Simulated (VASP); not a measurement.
## V2H: single point with PBE

The system is V2H.

```
V H
1.0
     2.23000   -1.50000    0.00000
     2.23000    1.50000    0.00000
    -0.42747    0.00000    4.43947
V H
2 1
Direct
  0.75000 0.75000 0.75000
  0.25000 0.25000 0.25000
  0.50000 0.50000 0.00000
```

```
Program             : VASP 6.6.1
Task                : single point
Functional          : PBE
Potentials or basis : VASP PAW PBE potentials, release 64 (V_sv, H)
Cutoff              : 520 eV
k mesh              : 8 × 8 × 4
Occupations         : gaussian, width 0.1 eV
Spin                : collinear spin, typed start
Starting moments    : [2.0, 2.0, 0.0] μB
```

```json
{"Pressure": "-1.5 GPa", "Largest force": "1.908 eV/Å", "Band gap on the k mesh": "none (metal or under the smearing width)", "Net moment": "0.00 μB per cell", "Valence electrons inside the program's atomic spheres": "V 11.61; H 0.63"}
```

Forces on the atoms (eV/Å):
```
V    1.196  0.000 -1.487
V   -1.196  0.000  1.487
H    0.000  0.000  0.000
```

Stress tensor (GPa, compression positive):
```
 2.51  0.00 -8.41
 0.00 -6.40  0.00
-8.41  0.00 -0.72
```

Levels at points of the mesh, in eV from the Fermi level:
Spin up:
| k point | band 11 | band 12 | band 13 | band 14 | band 15 | band 16 |
| --- | --- | --- | --- | --- | --- | --- |
| (0.00, 0.00, 0.00) | -1.43 | -1.02 | -0.01 | 0.00 | 0.64 | 1.28 |
| (0.50, 0.00, 0.00) | -1.65 | -1.37 | -0.84 | -0.52 | 1.52 | 1.56 |
| (0.50, 0.50, 0.00) | -2.69 | -1.02 | -0.49 | 1.27 | 2.36 | 3.02 |
| (0.00, 0.00, 0.50) | -0.85 | -0.50 | -0.32 | -0.31 | 1.25 | 1.35 |
| (0.50, 0.00, 0.50) | -1.71 | -1.04 | -0.61 | 1.24 | 1.31 | 2.29 |
| (0.50, 0.50, 0.50) | -2.07 | -1.55 | 0.38 | 0.78 | 0.82 | 1.04 |
Spin down:
```
           k point  band 11  band 12  band 13  band 14  band 15  band 16
(0.00, 0.00, 0.00)    -1.43    -1.02    -0.01     0.00     0.64     1.28
(0.50, 0.00, 0.00)    -1.65    -1.37    -0.84    -0.52     1.52     1.56
(0.50, 0.50, 0.00)    -2.69    -1.02    -0.49     1.27     2.36     3.02
(0.00, 0.00, 0.50)    -0.85    -0.50    -0.32    -0.31     1.25     1.35
(0.50, 0.00, 0.50)    -1.71    -1.04    -0.61     1.24     1.31     2.29
(0.50, 0.50, 0.50)    -2.07    -1.55     0.38     0.78     0.82     1.04
```

Run time: 58 s on 1 thread of Intel(R) Xeon(R) Platinum 8488C (Sapphire Rapids) (shared host), peak memory 0.2 GiB.

Caveat: the cell's inner coordinates are idealised or old, which leaves forces on the atoms.
